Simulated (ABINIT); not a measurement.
# BiO (R3m) in ABINIT: settings compared

The runs below take BiO through single point, with PW91, WC.

All numbers are computed with ABINIT 10.8.3 (patched build); they aren't measurements. Logs are shortened: lines on timing, memory, paths and dates and some standing lists are left out, and cuts for length are marked. The log counts tension as positive stress, the text compression.

## Step 1: The structure

Symmetry: R3m, No. 160, trigonal system. Conventional cell: a = 4.000 Å, b = 4.000 Å, c = 9.367 Å, α = 90.00°, β = 90.00°, γ = 120.00°. Bi (site symmetry 3m) is surrounded by 4 O at 2.41 to 2.44 Å. Around O (site symmetry 3m) lie 4 Bi at 2.41 to 2.44 Å.

The cell comes from a database or a generator and needn't be the stable form of this composition.

## Step 2: Single point, PW91

File run.abi:

```
# Pseudopotentials
pp_dirpath "./"
pseudos "Bi.GGA_PBE-JTH.xml, O.GGA_PBE-JTH.xml"

# Structure
acell 3*1.0
rprim
     3.7792605227     2.1819570802     5.9003460906
    -3.7792605227     2.1819570802     5.9003460906
     0.0000000000    -4.3639141604     5.9003460906
ntypat 2
znucl 83 8
natom 2
typat 1 2
xred
     0.0072720000     0.0072720000     0.0072720000
     0.2677280000     0.2677280000     0.2677280000

# Plane-wave basis
ecut 28.0
pawecutdg 50.0
pawxcdev 0

# k points
kptopt 1
ngkpt 8 8 8
nshiftk 1
shiftk 0.0 0.0 0.0

# Exchange and correlation
ixc -109134

# Bands and occupations
nband 15
occopt 3
tsmear 0.00183747

# SCF cycle
nstep 100
tolvrs 1.0e-9

# Output
iomode 3
prtwf 0
prtden 0
prteig 0
prtebands 0
enunit 2
```

Potentials or basis: JTH PAW PBE v2.0.

Started as:

```
$ abinit run.abi > log 2>&1
```

run.abo:

```text
.Version 10.8.3 of ABINIT
 Symmetries : space group R3 m (#160); Bravais hR (rhombohedral)
================================================================================
 Values of the parameters that define the memory need of the present run
     intxc =       0    ionmov =       0      iscf =      17    lmnmax =      18
     lnmax =       6     mgfft =      36  mpssoang =       3    mqgrid =    3001
     natom =       2  nloc_mem =       2    nspden =       1   nspinor =       1
    nsppol =       1      nsym =       6    n1xccc =       1    ntypat =       2
    occopt =       3   xclevel =       2
       mpw =        2081          nfft =       46656          nkpt =          65
 PAW method is used; the additional fine FFT grid is defined by:
   mgfftf=        48    nfftf =    110592
================================================================================
================================================================================

--------------------------------------------------------------------------------
------------- Echo of variables that govern the present computation ------------
--------------------------------------------------------------------------------
 -outvars: echo values of preprocessed input variables --------
            acell      1.0000000000E+00  1.0000000000E+00  1.0000000000E+00 Bohr
              amu      2.08980370E+02  1.59994000E+01
             ecut      2.80000000E+01 Hartree
           enunit           2
                       outvar_i_n : Printing only first  50 k-points.
              ixc     -109134
                       outvar_i_n : Printing only first  50 k-points.
         kptrlatt        8    0    0      0    8    0      0    0    8
          kptrlen      5.87103157E+01
            natom           2
            nband          15
            ngfft          36      36      36
          ngfftdg          48      48      48
             nkpt          65
            nstep         100
             nsym           6
           ntypat           2
                       prtocc : prtvol=0, do not print more k-points.
           occopt           3
        pawecutdg      5.00000000E+01 Hartree
         pawxcdev           0
           prtden           0
        prtebands           0
           prteig           0
            prtwf           0
            rprim      3.7792605227E+00  2.1819570802E+00  5.9003460906E+00
                      -3.7792605227E+00  2.1819570802E+00  5.9003460906E+00
                       0.0000000000E+00 -4.3639141604E+00  5.9003460906E+00
          spgroup         160
           tolvrs      1.00000000E-09
           tsmear      1.83747000E-03 Hartree
            typat      1  2
           useylm           1
                       outvars : Printing only first  50 k-points.
           xangst     -2.2532492345E-19  1.4789576896E-18  6.8116722602E-02
                       5.4913325730E-17 -4.1939805946E-17  2.5078044429E+00
            xcart     -4.2580239466E-19  2.7948249852E-18  1.2872195031E-01
                       1.0377114629E-16 -7.9254747012E-17  4.7390635744E+00
             xred      7.2720000000E-03  7.2720000000E-03  7.2720000000E-03
                       2.6772800000E-01  2.6772800000E-01  2.6772800000E-01
            znucl       83.00000    8.00000

================================================================================

 chkinp: Checking input parameters for consistency.

================================================================================
== DATASET  1 ==================================================================

--- !DatasetInfo
iteration_state: {dtset: 1, }
dimensions: {natom: 2, nkpt: 65, mband: 15, nsppol: 1, nspinor: 1, nspden: 1, mpw: 2081, }
cutoff_energies: {ecut:  28.0, pawecutdg:  50.0, }
electrons: {nelect:   2.10000000E+01, charge:   0.00000000E+00, occopt:   3.00000000E+00, tsmear:   1.83747000E-03, }
meta: {optdriver: 0, ionmov: 0, optcell: 0, iscf: 17, paral_kgb: 0, }
...

 Real(R)+Recip(G) space primitive vectors, cartesian coordinates (Bohr,Bohr^-1):
 R(1)=  3.7792605  2.1819571  5.9003461  G(1)=  0.1323010  0.0763840  0.0564939
 R(2)= -3.7792605  2.1819571  5.9003461  G(2)= -0.1323010  0.0763840  0.0564939
 R(3)=  0.0000000 -4.3639142  5.9003461  G(3)=  0.0000000 -0.1527681  0.0564939
 Unit cell volume ucvol=  2.9193205E+02 bohr^3
 Angles (23,13,12)=  6.19909744E+01  6.19909744E+01  6.19909744E+01 degrees

 Coarse grid specifications (used for wave-functions):

 getcut: wavevector=  0.0000  0.0000  0.0000  ngfft=  36  36  36
         ecut(hartree)=     28.000   => boxcut(ratio)=   2.06064

 Fine grid specifications (used for densities):

 getcut: wavevector=  0.0000  0.0000  0.0000  ngfft=  48  48  48
         ecut(hartree)=     50.000   => boxcut(ratio)=   2.05504

--- Pseudopotential description ------------------------------------------------
- pspini: atom type   1  psp file is ./Bi.GGA_PBE-JTH.xml
 Pseudopotential format is: paw10
 basis_size (lnmax)=  6 (lmn_size= 18), orbitals=   0   0   1   1   2   2
 Spheres core radius: rc_sph= 2.41230754
 Shapefunction is BESSEL type: shapef(r,l)=aa(1,l)*jl(q(1,l)*r)+aa(2,l)*jl(q(2,l)*r)
 Radius for shape functions =  2.20555141
 Compensation charge density is not taken into account in XC energy/potential

- pspini: atom type   2  psp file is ./O.GGA_PBE-JTH.xml
 Pseudopotential format is: paw10
 basis_size (lnmax)=  4 (lmn_size=  8), orbitals=   0   0   1   1
 Spheres core radius: rc_sph= 1.41465230
 Shapefunction is SIN type: shapef(r)=[sin(pi*r/rshp)/(pi*r/rshp)]**2
 Radius for shape functions =  1.20231231
 Compensation charge density is not taken into account in XC energy/potential

   6.83680036E+02                                ecore*ucvol(ha*bohr**3)
--------------------------------------------------------------------------------

================================================================================

--- !BeginCycle
iteration_state: {dtset: 1, }
solver: {iscf: 17, nstep: 100, nline: 4, wfoptalg: 10, }
tolerances: {tolvrs: 1.00E-09, }
...

     iter   Etot(hartree)      deltaE(h)  residm     nres2
 ETOT  1  -85.397839919916    -8.540E+01 3.913E+01 3.092E+01
 ETOT  2  -88.725299356071    -3.327E+00 7.019E-01 2.081E+02
 ETOT  3  -88.474153248502     2.511E-01 1.963E-01 8.082E+01
 ETOT  4  -88.358020502741     1.161E-01 2.076E-01 7.642E+00
 ETOT  5  -88.377033546303    -1.901E-02 2.938E-02 1.024E+01
 ETOT  6  -88.379602900372    -2.569E-03 6.367E-03 1.172E+01
 ETOT  7  -88.367289026829     1.231E-02 1.133E-02 6.352E+00
 ETOT  8  -88.357450759208     9.838E-03 9.672E-03 5.177E-02
 ETOT  9  -88.358519857458    -1.069E-03 7.799E-03 2.858E-01
 ETOT 10  -88.357955666489     5.642E-04 1.050E-03 3.863E-03
 ETOT 11  -88.358009689987    -5.402E-05 5.476E-03 8.486E-03
 ETOT 12  -88.358010580558    -8.906E-07 1.458E-04 7.183E-03
 ETOT 13  -88.358005546880     5.034E-06 1.822E-04 1.544E-03
 ETOT 14  -88.358004467781     1.079E-06 1.277E-04 1.432E-04
 ETOT 15  -88.358004504609    -3.683E-08 1.145E-04 3.243E-05
 ETOT 16  -88.358004506849    -2.240E-09 2.722E-04 2.361E-05
 ETOT 17  -88.358004496831     1.002E-08 4.850E-05 4.043E-06
 ETOT 18  -88.358004494991     1.841E-09 1.522E-04 7.871E-08
 ETOT 19  -88.358004495201    -2.102E-10 3.334E-05 3.161E-08
 ETOT 20  -88.358004495188     1.236E-11 1.037E-04 2.049E-10

 At SCF step   20       nres2   =  2.05E-10 < tolvrs=  1.00E-09 =>converged.

 Cartesian components of stress tensor (hartree/bohr^3)
  sigma(1 1)=  1.61571216E-05  sigma(3 2)=  0.00000000E+00
  sigma(2 2)=  1.61571210E-05  sigma(3 1)=  0.00000000E+00
  sigma(3 3)=  1.54809377E-05  sigma(2 1)=  0.00000000E+00

--- !ResultsGS
iteration_state: {dtset: 1, }
comment   : Summary of ground state results
lattice_vectors:
- [  3.7792605,   2.1819571,   5.9003461, ]
- [ -3.7792605,   2.1819571,   5.9003461, ]
- [  0.0000000,  -4.3639142,   5.9003461, ]
lattice_lengths: [   7.33879,    7.33879,    7.33879, ]
lattice_angles: [ 61.991,  61.991,  61.991, ] # degrees, (23, 13, 12)
lattice_volume:   2.9193205E+02
convergence: {deltae:  1.236E-11, res2:  2.049E-10, residm:  1.037E-04, diffor: null, }
etotal    :  -8.83580045E+01
entropy   :   0.00000000E+00
fermie    :   2.47003513E-01
cartesian_stress_tensor: # hartree/bohr^3
- [  1.61571216E-05,   0.00000000E+00,   0.00000000E+00, ]
- [  0.00000000E+00,   1.61571210E-05,   0.00000000E+00, ]
- [  0.00000000E+00,   0.00000000E+00,   1.54809377E-05, ]
pressure_GPa:  -4.6873E-01
xred      :
- [  7.2720E-03,   7.2720E-03,   7.2720E-03, Bi]
- [  2.6773E-01,   2.6773E-01,   2.6773E-01,  O]
cartesian_forces: # hartree/bohr
- [  1.99774320E-20,  -1.50470167E-20,   2.80407395E-04, ]
- [ -1.99774320E-20,   1.50470167E-20,  -2.80407395E-04, ]
force_length_stats: {min:   2.80407395E-04, max:   2.80407395E-04, mean:   2.80407395E-04, }
...

 Integrated electronic density in atomic spheres:
 ------------------------------------------------
 Atom  Sphere_radius  Integrated_density
    1        2.41231         12.03666744
    2        1.41465          4.45189337

================================================================================

 ----iterations are completed or convergence reached----

 Mean square residual over all n,k,spin=   12.138E-08; max=  10.366E-05
 reduced coordinates (array xred) for    2 atoms
       0.007272000000      0.007272000000      0.007272000000
       0.267728000000      0.267728000000      0.267728000000
 rms dE/dt=  1.6564E-03; max dE/dt=  1.5743E-03; dE/dt below (all hartree)
    1      -0.001734720089     -0.001734720089     -0.001734720089
    2       0.001574281269      0.001574281269      0.001574281269

 cartesian coordinates (angstrom) at end:
    1     -0.00000000000000     0.00000000000000     0.06811672260217
    2      0.00000000000000    -0.00000000000000     2.50780444290885

 cartesian forces (hartree/bohr) at end:
    1      0.00000000000000    -0.00000000000000     0.00028040739540
    2     -0.00000000000000     0.00000000000000    -0.00028040739540
 frms,max,avg= 1.6189329E-04 2.8040740E-04   0.000E+00  0.000E+00  1.360E-05 h/b

 cartesian forces (eV/Angstrom) at end:
    1      0.00000000000000    -0.00000000000000     0.01441912801689
    2     -0.00000000000000     0.00000000000000    -0.01441912801689
 frms,max,avg= 8.3248874E-03 1.4419128E-02   0.000E+00  0.000E+00  6.991E-04 e/A
 length scales=  1.000000000000  1.000000000000  1.000000000000 bohr
              =  0.529177210544  0.529177210544  0.529177210544 angstroms
 Fermi (or HOMO) energy (hartree) =   0.24700   Average Vxc (hartree)=  -0.33968
 Eigenvalues (hartree) for nkpt=  65  k points:
 kpt#   1, nband= 15, wtk=  0.00195, kpt=  0.0000  0.0000  0.0000 (reduced coord)
  -0.63056   -0.63056   -0.62986   -0.62922   -0.62922   -0.47522   -0.13531    0.08621
   0.08621    0.09557    0.32253    0.32253    0.33344    0.44331    0.61328
      occupation numbers for kpt#   1
   2.00000    2.00000    2.00000    2.00000    2.00000    2.00000    2.00000    2.00000
   2.00000    2.00000    0.00000    0.00000    0.00000    0.00000    0.00000
 prteigrs : prtvol=0 or 1, do not print more k-points.

 Fermi (or HOMO) energy (eV) =   6.72131   Average Vxc (eV)=  -9.24307
 Eigenvalues (   eV  ) for nkpt=  65  k points:
 kpt#   1, nband= 15, wtk=  0.00195, kpt=  0.0000  0.0000  0.0000 (reduced coord)
 -17.15839  -17.15839  -17.13931  -17.12197  -17.12197  -12.93150   -3.68209    2.34580
   2.34580    2.60050    8.77656    8.77656    9.07329   12.06318   16.68812
 prteigrs : prtvol=0 or 1, do not print more k-points.

--- !EnergyTerms
iteration_state     : {dtset: 1, }
comment             : Components of total free energy in Hartree
kinetic             :  1.22037538290745E+01
hartree             :  2.43325334113028E+01
xc                  : -5.46737051118046E+00
Ewald energy        : -6.37006774538835E+01
psp_core            :  2.34191499190188E+00
local_psp           : -7.90798666004846E+01
PAW spherical_terms :  2.10121151704179E+01
internal            : -8.83575971628514E+01
'-kT*entropy'       : -4.07808427653872E-04
total_energy        : -8.83580049712791E+01
total_energy_eV     : -2.40434380119778E+03
...

--- !EnergyTermsDC
iteration_state     : {dtset: 1, }
comment             : '"Double-counting" decomposition of free energy'
band_energy         : -6.86314870761655E+00
Ewald energy        : -6.37006774538835E+01
psp_core            :  2.34191499190188E+00
xc_dc               : -2.31433142382169E+01
PAW spherical_terms :  3.00762872105435E+00
internal            : -8.83575966867607E+01
'-kT*entropy'       : -4.07808427653872E-04
total_energy_dc     : -8.83580044951884E+01
total_energy_dc_eV  : -2.40434378824270E+03
...

--- !EnergyTermsWithPAWCore
iteration_state     : {dtset: 1, }
comment             : 'Components of total free energy, including PAW core contributions'
Total energy        : -2.16081036057869E+04
Total energy DC     : -2.16081036053108E+04
Total energy (eV)   : -5.87986453260241E+05
Total energy DC (eV): -5.87986453247286E+05
...

 Cartesian components of stress tensor (hartree/bohr^3)
  sigma(1 1)=  1.61571216E-05  sigma(3 2)=  0.00000000E+00
  sigma(2 2)=  1.61571210E-05  sigma(3 1)=  0.00000000E+00
  sigma(3 3)=  1.54809377E-05  sigma(2 1)=  0.00000000E+00

-Cartesian components of stress tensor (GPa)         [Pressure= -4.6873E-01 GPa]
- sigma(1 1)=  4.75358930E-01  sigma(3 2)=  0.00000000E+00
- sigma(2 2)=  4.75358912E-01  sigma(3 1)=  0.00000000E+00
- sigma(3 3)=  4.55464913E-01  sigma(2 1)=  0.00000000E+00

== END DATASET(S) ==============================================================
================================================================================

 -outvars: echo values of variables after computation  --------
            acell      1.0000000000E+00  1.0000000000E+00  1.0000000000E+00 Bohr
           etotal     -8.8358004495E+01
            fcart      1.9977431983E-20 -1.5047016659E-20  2.8040739540E-04
                      -1.9977431983E-20  1.5047016659E-20 -2.8040739540E-04
            rprim      3.7792605227E+00  2.1819570802E+00  5.9003460906E+00
                      -3.7792605227E+00  2.1819570802E+00  5.9003460906E+00
                       0.0000000000E+00 -4.3639141604E+00  5.9003460906E+00
           strten      1.6157121619E-05  1.6157121019E-05  1.5480937747E-05
                       0.0000000000E+00  0.0000000000E+00  0.0000000000E+00
           xangst     -2.2532492345E-19  1.4789576896E-18  6.8116722602E-02
                       5.4913325730E-17 -4.1939805946E-17  2.5078044429E+00
             xred      7.2720000000E-03  7.2720000000E-03  7.2720000000E-03
                       2.6772800000E-01  2.6772800000E-01  2.6772800000E-01
 Calculation completed.
```

Run time: 2 min. Hardware: 1 thread of Arm Neoverse V1, shared host; peak memory 0.17 GiB.

Results:

```
Free energy                                           : -2404.3438 eV
Pressure                                              : -0.5 GPa
Largest force                                         : 0.014 eV/Å
Band gap on the k mesh                                : none (metal or under the smearing width)
Valence electrons inside the program's atomic spheres : Bi 12.04; O 4.45
```

Forces in eV/Å, atoms in the order of the input:
```
Bi   0.000  0.000  0.014
O    0.000  0.000 -0.014
```

Caveat: the PAW data sets were made with another functional, which shifts forces and pressure a little; spin-orbit coupling is left out, which moves the levels of the heavy elements; an odd number of electrons without spin polarisation forces a metal; a magnetic or distorted state may lie lower.

(Part 1 of 2 ends here.)
